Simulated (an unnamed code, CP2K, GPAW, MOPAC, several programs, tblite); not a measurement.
# WO3 from cheap methods to r2SCAN, part 2 of 2

Aim: run WO3 through methods of unlike cost and see what each gets.

Several programs; a static lattice, no spin polarisation. Earlier steps stand in the parts before.

### 6 PBE/SZV (small basis, CP2K 2026.2)

run.inp

```
&GLOBAL
 PROJECT run
 RUN_TYPE ENERGY_FORCE
 PRINT_LEVEL LOW
&END GLOBAL
&FORCE_EVAL
 METHOD QS
 STRESS_TENSOR ANALYTICAL
 &DFT
  BASIS_SET_FILE_NAME BASIS_MOLOPT
  POTENTIAL_FILE_NAME GTH_POTENTIALS
  &QS
   EXTRAPOLATION USE_GUESS
  &END QS
  &MGRID
   CUTOFF 500
   REL_CUTOFF 50
  &END MGRID
  &XC
   &XC_FUNCTIONAL PBE
   &END XC_FUNCTIONAL
  &END XC
  &KPOINTS
   SCHEME MONKHORST-PACK 5 5 5
   SYMMETRY F
   FULL_GRID F
  &END KPOINTS
  &SCF
   ADDED_MOS 14
   EPS_SCF 1e-6
   MAX_SCF 80
   &DIAGONALIZATION
   &END DIAGONALIZATION
   &MIXING
    METHOD BROYDEN_MIXING
    ALPHA 0.3
   &END MIXING
   &SMEAR
    METHOD FERMI_DIRAC
    ELECTRONIC_TEMPERATURE [K] 232
   &END SMEAR
   &PRINT
    &ITERATION_INFO
    &END ITERATION_INFO
   &END PRINT
  &END SCF
  &PRINT
   &BAND_STRUCTURE
    FILE_NAME bands.bs
    ADDED_MOS 6
    &KPOINT_SET
     UNITS B_VECTOR
     SPECIAL_POINT 0.00000000 0.00000000 0.00000000
     NPOINTS 0
    &END KPOINT_SET
    &KPOINT_SET
     UNITS B_VECTOR
     SPECIAL_POINT 0.00000000 0.50000000 0.00000000
     NPOINTS 0
    &END KPOINT_SET
    &KPOINT_SET
     UNITS B_VECTOR
     SPECIAL_POINT 0.50000000 0.50000000 0.00000000
     NPOINTS 0
    &END KPOINT_SET
    &KPOINT_SET
     UNITS B_VECTOR
     SPECIAL_POINT 0.00000000 0.00000000 0.50000000
     NPOINTS 0
    &END KPOINT_SET
    &KPOINT_SET
     UNITS B_VECTOR
     SPECIAL_POINT 0.00000000 0.50000000 0.50000000
     NPOINTS 0
    &END KPOINT_SET
    &KPOINT_SET
     UNITS B_VECTOR
     SPECIAL_POINT 0.50000000 0.50000000 0.50000000
     NPOINTS 0
    &END KPOINT_SET
    &KPOINT_SET
     UNITS B_VECTOR
     SPECIAL_POINT 0.25000000 0.00000000 0.00000000
     NPOINTS 0
    &END KPOINT_SET
    &KPOINT_SET
     UNITS B_VECTOR
     SPECIAL_POINT 0.00000000 0.25000000 0.00000000
     NPOINTS 0
    &END KPOINT_SET
    &KPOINT_SET
     UNITS B_VECTOR
     SPECIAL_POINT 0.00000000 0.00000000 0.25000000
     NPOINTS 0
    &END KPOINT_SET
    &KPOINT_SET
     UNITS B_VECTOR
     SPECIAL_POINT 0.25000000 0.25000000 0.00000000
     NPOINTS 0
    &END KPOINT_SET
    &KPOINT_SET
     UNITS B_VECTOR
     SPECIAL_POINT 0.25000000 0.00000000 0.25000000
     NPOINTS 0
    &END KPOINT_SET
    &KPOINT_SET
     UNITS B_VECTOR
     SPECIAL_POINT 0.00000000 0.25000000 0.25000000
     NPOINTS 0
    &END KPOINT_SET
    &KPOINT_SET
     UNITS B_VECTOR
     SPECIAL_POINT 0.25000000 0.25000000 0.25000000
     NPOINTS 0
    &END KPOINT_SET
   &END BAND_STRUCTURE
  &END PRINT
 &END DFT
 &SUBSYS
  &CELL
   A 5.30049104 0.00000000 0.00000000
   B 0.00000000 5.30049104 0.00000000
   C 0.00000000 -0.00000000 3.96941233
  &END CELL
  &COORD
   SCALED
   W 0.50000000 -0.00000000 0.93003939
   W 0.00000000 0.50000000 0.06996061
   O 0.25000000 0.75000000 -0.00000000
   O 0.75000000 0.75000000 -0.00000000
   O 0.75000000 0.25000000 -0.00000000
   O 0.25000000 0.25000000 -0.00000000
   O 0.50000000 0.00000000 0.49189444
   O 0.00000000 0.50000000 0.50810556
  &END COORD
  &KIND W
   BASIS_SET SZV-MOLOPT-SR-GTH
   POTENTIAL GTH-PBE
  &END KIND
  &KIND O
   BASIS_SET SZV-MOLOPT-SR-GTH
   POTENTIAL GTH-PBE
  &END KIND
 &END SUBSYS
 &PRINT
  &STRESS_TENSOR
  &END STRESS_TENSOR
  &FORCES
  &END FORCES
 &END PRINT
&END FORCE_EVAL
```

On the command line:

```
$ cp2k.psmp -i run.inp
```

Output (excerpt; [...] marks lines left out):

```text
[...]
 CP2K| version string:                                       CP2K version 2026.2
[...]
                             - Atoms:                                          8
[...]
                             - Spherical basis functions:                     44
[...]
 Number of electrons:                                                         64
[...]
     1 NoMix/Diag. 0.30E+00     1.89655123      -233.2093291380 -2.33E+02
[...]
    13 Broy./Diag. 0.30E+00     0.00000018      -232.5469176192  2.02E-07
  *** SCF run converged in    13 steps ***
[...]
  Overlap energy of the core charge distribution:               0.00000180032508
  Self energy of the core charge distribution:               -453.93716539132703
  Core Hamiltonian energy:                                    117.37187848139895
  Hartree energy:                                             140.63750907049311
  Exchange-correlation energy:                                -36.61912210685386
  Electronic entropic energy:                                  -0.00001947319421
  Fermi energy:                                                 0.16759418588942
  Total energy:                                              -232.54691761915319
  Total energy (extrapolated to T->0):                       -232.54690788255610
[...]
 ENERGY| Total FORCE_EVAL ( QS ) energy [hartree]           -232.546914168524495
 FORCES| Atomic forces [hartree/bohr]
 FORCES|   Atom     x               y               z               |f|
 FORCES|      1  8.91033633E-09 -9.06486516E-09  6.31424264E-02   6.31424264E-02
 FORCES|      2 -9.05555296E-09  8.92607948E-09 -6.31424264E-02   6.31424264E-02
 FORCES|      3 -6.01478440E-09  7.93435591E-09  9.29724798E-11   9.95692116E-09
 FORCES|      4  7.28102945E-09  7.30610097E-09  1.38118242E-10   1.03155988E-08
 FORCES|      5  7.99901915E-09 -5.95639456E-09  3.77278112E-10   9.98024460E-09
 FORCES|      6 -6.65176462E-09 -6.68449322E-09  1.37468363E-10   9.43118867E-09
 FORCES|      7 -2.19024807E-10  1.11433307E-10 -6.68200958E-02   6.68200958E-02
 FORCES|      8  1.29609870E-10 -2.14225022E-10  6.68200958E-02   6.68200958E-02
 FORCES| Sum     2.37886801E-09  2.35799170E-09  7.27683719E-10
 FORCES| Total atomic force                                       3.42763205E-09
[...]
```

Gap 0.24 eV; pressure 15.4 GPa.

Further single points at scaled volumes (the reference cell, shape and fractional coordinates held; logs not shown):

```
volume (Å³/atom)  energy (meV/atom, from the lowest)
           12.27                               409.4
           13.10                               167.2
           13.94                                40.4
           14.78                                 0.0
           15.61                                18.4
```

A third-order Birch-Murnaghan fit gives V₀ = 14.89 Å³ an atom and B₀ = 196 GPa, with shape and fractional coordinates held.

### 7 PBE (plane waves, the unnamed code)

input.yaml

```yaml
crystal:
  lattice:
    - [5.3004910421, 0.0, 0.0]
    - [0.0, 5.3004910421, 0.0]
    - [0.0, 0.0, 3.969412329]
  atoms:
    - { symbol: W, position: [0.5, 0.0, 0.9300393929] }
    - { symbol: W, position: [0.0, 0.5, 0.0699606071] }
    - { symbol: O, position: [0.25, 0.75, 0.0] }
    - { symbol: O, position: [0.75, 0.75, 0.0] }
    - { symbol: O, position: [0.75, 0.25, 0.0] }
    - { symbol: O, position: [0.25, 0.25, 0.0] }
    - { symbol: O, position: [0.5, 0.0, 0.4918944391] }
    - { symbol: O, position: [0.0, 0.5, 0.5081055609] }
kpoints:
  mp_grid: { grid: [6, 6, 6] }
  band_path:
    path:
      - [0.0, 0.0, 0.0]
      - [0.0, 0.5, 0.0]
      - [0.5, 0.5, 0.0]
      - [0.0, 0.0, 0.5]
      - [0.0, 0.5, 0.5]
      - [0.5, 0.5, 0.5]
    npoints: 1
hamiltonian:
  xc: pbe
scf:
  occupations: { method: fixed }
  n_extra_bands: 6
output:
  forces: true
  stress: true
  eigenvalues: true
```

On the command line:

```
$ dft run input.yaml --threads 2 --pin off --max-ram 3686MiB --backend cpu --events-out ev --progress --plain --runs-dir out
```

Output (excerpt; [...] marks lines left out):

```text
Warning: RAYON_NUM_THREADS=2 ignored (pool sized by the plan → 2); use --threads N
scf.n_extra_bands = 6 over 32 filled bands (N_el = 64.0): the run solves 38 bands
[...]
Pseudopotentials: kind: paw
Pseudopotential: W, paw, valence charge 14, recommended cutoff 420 eV (normal), W.paw
Pseudopotential: O, paw, valence charge 6, recommended cutoff 420 eV (normal), O.paw
Functional definition: PBE
[...]
Crystal: 8 atoms, lattice volume = 111.521 Å³
Basis set: ecut = 420 eV, 2141 PW (Γ), exchange–correlation on 72×72×54 points (8 copies of the dense FFT grid, shifted against one another)
Bands: 38, of which v1, the nominal top of the filled ones, is band 32 counted from 1 (31 counted from 0)
Symmetry: 16 space group operations
Space group: P4/nmm (ITA 129), of the structure as read, at distance tolerance 4.8e-5 Å
k-points: 40 of 216
[...]
NSCF: frozen V_eff on 6 k-points
SCF converged after 8 iterations
Free energy (F): -24176.729719 eV
[...]
E sigma→0 (E₀):  -24176.729719 eV
Fermi energy:    6.089487 eV
[...]
--- Forces (eV/Å), atoms counted from 1 ---
  atom   1  W     -0.00000000     0.00000000     0.38011848
  atom   2  W      0.00000000     0.00000000    -0.38011848
  atom   3  O      0.00000000    -0.00000000    -0.00000000
  atom   4  O     -0.00000000    -0.00000000     0.00000000
  atom   5  O      0.00000000    -0.00000000     0.00000000
  atom   6  O     -0.00000000    -0.00000000    -0.00000000
  atom   7  O     -0.00000000     0.00000000    -0.53950458
  atom   8  O      0.00000000     0.00000000     0.53950458
[...]
--- Stress (GPa, compression-positive) ---
        5.485735      -0.000000      -0.000000
       -0.000000       5.485735       0.000000
       -0.000000       0.000000       5.916508
  P = ⅓ Tr σ = 5.6293 GPa (56.293 kbar)
--- Band table (eV; the first three rows and the last of 40) ---
[...]
```

Run time: 5.8 s. Hardware: 2 threads of Arm Neoverse V2, shared host; peak memory 0.41 GiB.

Gap 0.64 eV; pressure 5.6 GPa.

An earlier relaxation at this level, not shown, gives 14.33 Å³ an atom.

Further single points at scaled volumes (its own cell, shape and fractional coordinates held; logs not shown):

```
volume (Å³/atom)  energy (meV/atom, from the lowest)
           13.47                                39.7
           13.90                                 9.4
           14.33                                 0.0
           14.76                                 8.4
           15.19                                31.8
```

A third-order Birch-Murnaghan fit gives V₀ = 14.33 Å³ an atom and B₀ = 220 GPa, with shape and fractional coordinates held.

### 8 r2SCAN (plane waves, the unnamed code)

Edit input.yaml of step 7 so:

```diff
@@ -26,3 +26,3 @@
 hamiltonian:
-  xc: pbe
+  xc: r2scan
 scf:
```

On the command line:

```
$ dft run input.yaml --threads 2 --pin off --max-ram 3686MiB --backend cpu --events-out ev --progress --plain --runs-dir out
```

Output:

```text
Warning: RAYON_NUM_THREADS=2 ignored (pool sized by the plan → 2); use --threads N
scf.n_extra_bands = 6 over 32 filled bands (N_el = 64.0): the run solves 38 bands
Engine: dft, aarch64-unknown-linux-gnu
Pseudopotentials: kind: paw
Pseudopotential: W, paw, valence charge 14, recommended cutoff 500 eV (meta_gga), W.paw
Pseudopotential: O, paw, valence charge 6, recommended cutoff 500 eV (meta_gga), O.paw
Functional definition: r2SCAN
  parameter k0 = 0.174
  parameter k1 = 0.065
  parameter a1 = 4.9479
  exchange = r2scan_x(k0 = k0, k1 = k1, a1 = a1)
  correlation = r2scan_c
Crystal: 8 atoms, lattice volume = 111.521 Å³
Basis set: ecut = 500 eV, 2835 PW (Γ), exchange–correlation on 160×160×120 points (64 copies of the dense FFT grid, shifted against one another)
Bands: 38, of which v1, the nominal top of the filled ones, is band 32 counted from 1 (31 counted from 0)
Symmetry: 16 space group operations
Space group: P4/nmm (ITA 129), of the structure as read, at distance tolerance 4.8e-5 Å
k-points: 40 of 216
Non-local potential: W, projectors of the file, l = 0: 3, l = 1: 2, l = 2: 2, l = 3: 1
Non-local potential: O, projectors of the file, l = 0: 2, l = 1: 2, l = 2: 1
PAW form: soft (Blöchl's): semilocal exchange-correlation on the pseudo side does not see the compensation charge
PAW frozen core: W, regenerated for the run's functional (the file was generated under x = pbe(κ = 0.804, μ = 0.2195149727645171), c = pbe(β = 0.06672455060314922))
PAW frozen core: O, regenerated for the run's functional (the file was generated under x = pbe(κ = 0.804, μ = 0.2195149727645171), c = pbe(β = 0.06672455060314922))
PAW one-centre angular grid: W, 590 points (default); XC on 160 Gauss nodes
PAW one-centre angular grid: O, 302 points (default); XC on 160 Gauss nodes
Initial density: superposition of atomic densities (neutral atoms: chi_scale 0, normalization atom), corrected by the library's trained network
Initial wavefunctions: pseudopotential atomic-orbital guess
Functional: x = r2scan, c = r2scan; τ floored in thin density (d = 2e-4 eV/Å³)
SCF iter   1: F=—  HF=-24208.861322 eV  |F-HF|=—  |Δ(HF+E_count)|=         —  Δρ=1.19e-2  dr2=1.89e-1  dr2_τ=6.25e-1  ethr=1.77e-3  ⟨swp⟩=5.0  Hψ=5464  notcnv=0  defer=147
preconditioner: auto → Resta (q_TF=auto, 2.487 Å⁻¹)  ε∞=5.5  [insulator: Δε(μ)=1.169 eV  Ē_g=11.517 eV  n_scr=30 (ndim 8)  ℏωp=24.4 eV  f_vac=0.198  ε∞_Penn≈5.5]
SCF iter   2: F=—  HF=-24208.924648 eV  |F-HF|=—  |Δ(HF+E_count)|=   6.33e-2  Δρ=6.08e-3  dr2=1.35e-2  dr2_τ=1.41e-2  ethr=2.96e-4  ⟨swp⟩=2.0  Hψ=2836  notcnv=0  defer=148
SCF iter   3: F=—  HF=-24208.925677 eV  |F-HF|=—  |Δ(HF+E_count)|=   1.03e-3  Δρ=2.81e-3  dr2=4.93e-3  dr2_τ=5.21e-4  ethr=2.10e-5  ⟨swp⟩=2.0  Hψ=2398  notcnv=0  defer=156
SCF iter   4: F=—  HF=-24208.926032 eV  |F-HF|=—  |Δ(HF+E_count)|=   3.55e-4  Δρ=5.67e-4  dr2=2.72e-4  dr2_τ=5.73e-5  ethr=7.70e-6  ⟨swp⟩=2.1  Hψ=2261  notcnv=0  defer=156
SCF iter   5: F=—  HF=-24208.926035 eV  |F-HF|=—  |Δ(HF+E_count)|=   2.75e-6  Δρ=1.96e-4  dr2=2.65e-5  dr2_τ=5.77e-6  ethr=4.25e-7  ⟨swp⟩=2.0  Hψ=2290  notcnv=0  defer=128
SCF iter   6: F=—  HF=-24208.926056 eV  |F-HF|=—  |Δ(HF+E_count)|=   2.14e-5  Δρ=6.25e-5  dr2=5.70e-6  dr2_τ=3.59e-7  ethr=4.14e-8  ⟨swp⟩=2.8  Hψ=3013  notcnv=0  defer=69
SCF iter   7: F=—  HF=-24208.926057 eV  |F-HF|=—  |Δ(HF+E_count)|=   1.33e-6  Δρ=2.15e-5  dr2=5.99e-7  dr2_τ=6.43e-8  ethr=8.91e-9  ⟨swp⟩=2.2  Hψ=2374  notcnv=0  defer=69
SCF iter   8: F=-24208.926057 eV  HF=-24208.926057 eV  |F-HF|=6.75e-9  |Δ(HF+E_count)|=   8.15e-8  Δρ=5.26e-6  dr2=4.30e-8  dr2_τ=1.09e-9  ethr=1.56e-10  ⟨swp⟩=11.0  Hψ=6766  notcnv=0
SCF 1 converged in 8 iterations: F = -24208.926057 eV  dr2 = 4.30e-8
NSCF: frozen V_eff on 6 k-points
SCF converged after 8 iterations
Free energy (F): -24208.926057 eV
Harris-Foulkes:  -24208.926057 eV  (|F-HF|=6.75e-9)
Internal energy: -24208.926057 eV  (E = F + TS)
E sigma→0 (E₀):  -24208.926057 eV
Fermi energy:    5.692984 eV
--- Per-component energies (eV) ---
  E_band       = -770.574296
  E_kinetic    = 1947.706998
  E_local      = -5476.966842  (includes V_loc(G=0)·N_el)
  E_nonlocal   = 280.491358
  E_hartree    = 2019.935101
  E_xc         = -932.129258
  E_vxc        = -1144.845742  (∫ρ·V_xc dr)
  E_paw        = -18143.827268  (= ΣΔE_a)
  E_vpaw       = -484.479717  (= ΣTr[D̂ρ^β])
  E_aug_tail   = 0.006007  (compensation charges beyond the density's cutoff)
  E_vtau       = 67.638982  (kinetic-family band-sum trace: ∫τ·v_τ [+ j·A + Jᵃ·Aᵃ] dr)
  E_ewald      = -3902.774610
  E_core_change = -1.367543  (= ΣΔE_core)
  E_smearing   = -0.000000  (= −TS)
  E_closure    = 0.000000  (closes the sum)
  Σ components = -24208.926057   (vs F -24208.926057, Δ=0.00e0)
--- Forces (eV/Å), atoms counted from 1 ---
  atom   1  W     -0.00000000     0.00000000     0.00067002
  atom   2  W      0.00000000     0.00000000    -0.00067002
  atom   3  O      0.00000000    -0.00000000    -0.00000000
  atom   4  O     -0.00000000    -0.00000000     0.00000000
  atom   5  O     -0.00000000    -0.00000000     0.00000000
  atom   6  O     -0.00000000    -0.00000000    -0.00000000
  atom   7  O     -0.00000000     0.00000000    -0.00254442
  atom   8  O      0.00000000     0.00000000     0.00254442
  max |Σ_I F_I| component: 4.34e-19 eV/Å
--- Stress (GPa, compression-positive) ---
        0.004005      -0.000000      -0.000000
       -0.000000       0.004005       0.000000
       -0.000000       0.000000       0.027568
  P = ⅓ Tr σ = 0.0119 GPa (0.119 kbar)
--- Band table (eV; the first three rows and the last of 40) ---
[... 4 lines left out ...]
```

Wall time 13 s (2 threads of Arm Neoverse V2, shared host); peak memory 0.63 GiB.

Gap 0.94 eV; pressure 0.0 GPa.

An earlier relaxation at this level, not shown, gives 13.94 Å³ an atom.

Further single points at scaled volumes (its own cell, shape and fractional coordinates held; logs not shown):

```
volume (Å³/atom)  energy (meV/atom, from the lowest)
           13.10                                42.7
           13.52                                10.1
           13.94                                 0.0
           14.36                                 9.0
           14.78                                34.2
```

A third-order Birch-Murnaghan fit gives V₀ = 13.94 Å³ an atom and B₀ = 243 GPa, with shape and fractional coordinates held.

### 9 Cost against accuracy

Run the same way but not shown above: PM7, coarse PBE, GLLB-SC.

Gap and time are those of the single point on the reference cell; the volume comes from each method's relaxation, or else from its energy curve; the modulus is at fixed shape. Times are rough (shared host). GLLB-SC's gap includes its derivative discontinuity.

```
           method                 kind  gap (eV)  volume (Å³/atom)  B₀ (GPa)  atoms computed  CPU time
              PM6       semi-empirical      6.54                 –         –              96         –
              PM7       semi-empirical     10.81             15.01       323              96         –
GFN1-xTB (tblite)        tight binding      1.29                 –         –              96         –
GFN2-xTB (tblite)        tight binding      0.87             15.53        66              96         –
         PBE/DZVP          small basis      0.52             14.07       224               8         –
          PBE/SZV          small basis      0.24             14.89       196               8         –
       coarse PBE  low cutoff and mesh      0.57                 –         –               8     1.6 s
          GLLB-SC      model potential      2.10                 –         –               8         –
              PBE          plane waves      0.64             14.33       220               8      11 s
           r2SCAN          plane waves      0.94             13.94       243               8      27 s
```

### 10 Results

This closing draws on all 2 parts.

```
                                               quantity                                           value
                                                 r2SCAN          gap 0.94 eV, 13.94 Å³/atom, B₀ 243 GPa
         gap: nearest and farthest of the other methods    GFN2-xTB (tblite) (-0.07 eV), PM7 (+9.88 eV)
      volume: nearest and farthest of the other methods  PBE/DZVP (+0.9 %), GFN2-xTB (tblite) (+11.4 %)
bulk modulus: nearest and farthest of the other methods      PBE/DZVP (-8 %), GFN2-xTB (tblite) (-73 %)
```

What this shows: Among the 8 methods compared for the gap (full PBE left aside), GFN2-xTB (tblite) is nearest to r2SCAN and PM7 farthest. For the volume, of the 4 methods compared (full PBE left aside), PBE/DZVP comes nearest to r2SCAN and GFN2-xTB (tblite) is farthest. For the bulk modulus, of the 4 methods compared (full PBE left aside), PBE/DZVP comes nearest to r2SCAN and GFN2-xTB (tblite) is farthest. A minimal basis or a coarse cutoff and mesh shifts results by its own error, so closeness to r2SCAN can be chance. Cluster runs see only the k-points that fold onto the zone centre, so their gaps can miss the band edges. GLLB-SC is compared with its derivative discontinuity added. No volume is given for PM6, GFN1-xTB (tblite), coarse PBE, which can hide a larger miss. r2SCAN is a yardstick, not the truth: it usually gives gaps below the measured ones. Spin-orbit coupling is left out throughout.
